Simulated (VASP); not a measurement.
Set up this calculation in VASP 6.6.1, as the native input.

- Task: single point
- Functional: PBE
- Potentials or basis: VASP PAW PBE potentials, release 64 (Er, H)
- Cutoff: 520 eV
- k mesh: 9 × 9 × 9
- Occupations: fermi-dirac, width 0.05 eV
- Spin: collinear spin, ferromagnetic start
- Starting moments: [3.0, 0.0] μB
- Further INCAR settings: ALGO = Normal; EDIFF = 1e-07; NBANDS = 22

The structure of ErH lies in POSCAR:

```
ErH
1.0
    0.0000000000      2.4358500000      2.4358500000
    2.4358500000      0.0000000000      2.4358500000
    2.4358500000      2.4358500000      0.0000000000
Er H
1 1
Direct
    0.0000000000      0.0000000000      0.0000000000
    0.5000000000      0.5000000000      0.5000000000
```

The cell comes from a database or a generator and needn't be the stable form of this composition.

These files were run (other wordings do the same):

INCAR

```
ALGO = Normal ; EDIFF = 1E-7
ENCUT = 520 ; GGA = PE
ISIF = 2 ; ISMEAR = -1
ISPIN = 2 ; LASPH = True
LCHARG = True ; LELF = True
LMAXMIX = 6 ; LORBIT = 11
LREAL = False ; LVHAR = True
LWAVE = False ; MAGMOM = 3 0
NBANDS = 22 ; NELM = 120
PREC = Accurate ; SIGMA = 0.05
```

KPOINTS

```
k-points
0
Gamma
  9 9 9
```

Potentials or basis: VASP PAW PBE potentials, release 64 (Er, H).

The run is started by

```bash
$ cat potpaw_PBE.64/Er/POTCAR potpaw_PBE.64/H/POTCAR > POTCAR
$ mpirun -np 1 vasp_std > vasp.out
```

It gave:

```
Pressure                                              : 1.9 GPa
Band gap on the k mesh                                : none (metal or under the smearing width)
Net moment                                            : 2.44 μB per cell
Site moments                                          : Er +2.45; H -0.00 μB
Valence electrons inside the program's atomic spheres : Er 19.70; H 0.52
```

Caveat: the magnetic or orbital state may not be the lowest; spin-orbit coupling is left out, which moves the levels of the heavy elements; without U or exact exchange the f levels are misplaced, which can close gaps and shift moments and volumes.

Wall time 4 min on 1 thread of AMD EPYC 7R13 Processor (Zen 3) (shared host), peak memory 0.18 GiB.
